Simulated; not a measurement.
**NMR crystallography of ZnO with Cu replacing Zn: given against relaxed positions**

Start: a supercell of ZnO (wurtzite type, P6_3mc) built from a structure deposited in the COD, with all atoms left at the host's positions.

```
CELL_PARAMETERS angstrom
6.49862 0.00000 0.00000
-4.87396 8.44195 0.00000
0.00000 0.00000 10.41142
ATOMIC_POSITIONS crystal
Cu 0.16667 0.22222 0.25000
Zn 0.16667 0.22222 0.75000
Zn 0.16667 0.55556 0.25000
Zn 0.16667 0.55556 0.75000
Zn 0.16667 0.88889 0.25000
Zn 0.16667 0.88889 0.75000
Zn 0.66667 0.22222 0.25000
Zn 0.66667 0.22222 0.75000
Zn 0.66667 0.55556 0.25000
Zn 0.66667 0.55556 0.75000
Zn 0.66667 0.88889 0.25000
Zn 0.66667 0.88889 0.75000
Zn 0.33333 0.11111 0.00000
Zn 0.33333 0.11111 0.50000
Zn 0.33333 0.44444 0.00000
Zn 0.33333 0.44444 0.50000
Zn 0.33333 0.77778 0.00000
Zn 0.33333 0.77778 0.50000
Zn 0.83333 0.11111 0.00000
Zn 0.83333 0.11111 0.50000
Zn 0.83333 0.44444 0.00000
Zn 0.83333 0.44444 0.50000
Zn 0.83333 0.77778 0.00000
Zn 0.83333 0.77778 0.50000
O 0.33333 0.11111 0.18951
O 0.33333 0.11111 0.68951
O 0.33333 0.44444 0.18951
O 0.33333 0.44444 0.68951
O 0.33333 0.77778 0.18951
O 0.33333 0.77778 0.68951
O 0.83333 0.11111 0.18951
O 0.83333 0.11111 0.68951
O 0.83333 0.44444 0.18951
O 0.83333 0.44444 0.68951
O 0.83333 0.77778 0.18951
O 0.83333 0.77778 0.68951
O 0.16667 0.22222 0.43950
O 0.16667 0.22222 0.93951
O 0.16667 0.55556 0.43950
O 0.16667 0.55556 0.93951
O 0.16667 0.88889 0.43950
O 0.16667 0.88889 0.93951
O 0.66667 0.22222 0.43950
O 0.66667 0.22222 0.93951
O 0.66667 0.55556 0.43950
O 0.66667 0.55556 0.93951
O 0.66667 0.88889 0.43950
O 0.66667 0.88889 0.93951
```

Sites (sets of like atoms) are named by element and the number of their first atom in this list.

Level of theory: DFT, PBE, plane waves and PAW, scalar-relativistic, 420 eV cutoff, Γ-centred 3×2×2 k-points, Fermi–Dirac smearing 0.01 eV, cell charge -1.

The largest force at the start is 0.92 eV/Å. Relaxing the ions at fixed cell moves them by 0.094 Å at most (atom 37, O) and 0.026 Å rms.

```csv
site,atom,moved (Å),first shell before,first shell after,V_zz before (10²¹ V/m²),η before
Cu,1,0.035,4 O at 1.97–1.98 Å,4 O at 2.01–2.08 Å,-3.05,0.19
Zn2,2,0.047,4 O at 1.97–1.98 Å,4 O at 1.98 Å,-0.26,0.09
Zn3,3,0.023,4 O at 1.97–1.98 Å,4 O at 1.94–1.99 Å,0.54,0.81
Zn5,5,0.026,4 O at 1.97–1.98 Å,4 O at 1.94–1.99 Å,0.54,0.95
Zn6,6,0.003,4 O at 1.97–1.98 Å,4 O at 1.97–1.98 Å,-0.11,0.54
Zn7,7,0.015,4 O at 1.97–1.98 Å,4 O at 1.95–1.99 Å,0.68,0.08
Zn9,9,0.013,4 O at 1.97–1.98 Å,4 O at 1.94–1.99 Å,0.52,0.93
Zn12,12,0.001,4 O at 1.97–1.98 Å,4 O at 1.97–1.98 Å,-0.11,0.61
Zn14,14,0.026,4 O at 1.97–1.98 Å,4 O at 1.94–2.00 Å,-0.55,0.32
Zn20,20,0.028,4 O at 1.97–1.98 Å,4 O at 1.94–2.00 Å,-0.55,0.32
Zn16,16,0.020,4 O at 1.97–1.98 Å,4 O at 1.94–2.00 Å,-0.60,0.06
O25,25,0.049,"3 Zn at 1.97–1.98 Å, 1 Cu at 1.98 Å","3 Zn at 1.94–1.95 Å, 1 Cu at 2.02 Å",-0.94,0.03
O27,27,0.064,"3 Zn at 1.97–1.98 Å, 1 Cu at 1.98 Å","3 Zn at 1.94–1.95 Å, 1 Cu at 2.07 Å",-1.28,0.08
O37,37,0.094,"1 Cu at 1.97 Å, 3 Zn at 1.98 Å","3 Zn at 1.94 Å, 1 Cu at 2.08 Å",-1.18,0.00
O41,41,0.011,4 Zn at 1.97–1.98 Å,4 Zn at 1.97–1.99 Å,-0.29,0.82
O43,43,0.006,4 Zn at 1.97–1.98 Å,4 Zn at 1.97–1.99 Å,0.40,0.57
```

Task: How do the gradients change?

Result: 

```tsv
site	atom	V_zz after	η after	change of V_zz
Cu	1	-2.75	0.40	+0.30
Zn2	2	0.70	0.05	+0.96
Zn3	3	-1.81	0.62	–
Zn5	5	-1.78	0.72	–
Zn6	6	-0.39	0.53	-0.28
Zn7	7	1.74	0.14	+1.06
Zn9	9	-1.87	0.55	–
Zn12	12	-0.38	0.77	-0.27
Zn14	14	-1.96	0.79	-1.41
Zn20	20	-1.95	0.80	-1.40
Zn16	16	-1.98	0.76	-1.38
O25	25	-1.29	0.12	-0.35
O27	27	-2.02	0.07	-0.74
O37	37	-2.14	0.03	-0.96
O41	41	-0.55	0.17	-0.26
O43	43	-0.52	0.52	–
```

The largest change of V_zz along a kept axis is on Zn14, from -0.55 to -1.96. In per cent, |V_zz| changes by -10 on Cu (all sites that start above 2). Where |V_zz| stays above 0.1 and the axes keep their order, η moves most on Zn16, from 0.06 to 0.76. On O25, Zn7, Zn12, Zn6, O38, O34, O35 (not all in the table) V_xx and V_yy change places (or their axes turn by over 50°), so the two values of η hide a larger change. V_zz changes sign on Zn2 (same axis), Zn21 (axis turned by 33°), Zn23 (axis turned by 27°) (not all in the table). On Zn5, Zn3, Zn9, O43, O33 (not all in the table) the largest principal value lies along another axis in the second run, so the two V_zz can't be compared directly. The table leaves out 32 of the 48 sites, with |V_zz| up to 1.76; their tensors move by 1.21 at most along any direction. The statements above cover all sites. The host's own positions weren't relaxed first, so part of the change far from the defect can be the host's relaxation.

The run isn't spin-polarised, and a state with spin may lie lower. The defect repeats with the cell of 48 atoms, so it feels its images: sites between two images don't show the values beside a lone defect, and zeros or small values of η there can come from the images' arrangement. O and Zn carry a gradient in the pure host already, so the values there aren't the defect's effect alone. The shape of the repeated cell lowers the symmetry of the defect's site from 3m to 1, so η and the spread among like neighbours partly reflect the cell. A uniform background compensates the cell's charge. The defect cell has no gap above 0.1 eV on its mesh, so the values can hang on the smearing and the k-mesh. The cell keeps the host's lattice, and with the defect in it the PBE pressure is 5 GPa (in a charged cell this depends on the convention for the mean potential).
Before: The neighbours have not yet relaxed around the defect (largest force 0.92 eV/Å), and relaxing can change the values around it severalfold.

Run times: of two timed runs behind this (inputs of 48 atoms), the shorter took 1.8 min of wall time and the longer 5.2 min, on 4 threads of Arm Neoverse V1. Launch command: `dft run input.yaml --threads 4 --pin off --max-ram 8192MiB --backend cpu --events-out ev --progress --plain --runs-dir out`. The machines were shared, and the program was a development build.
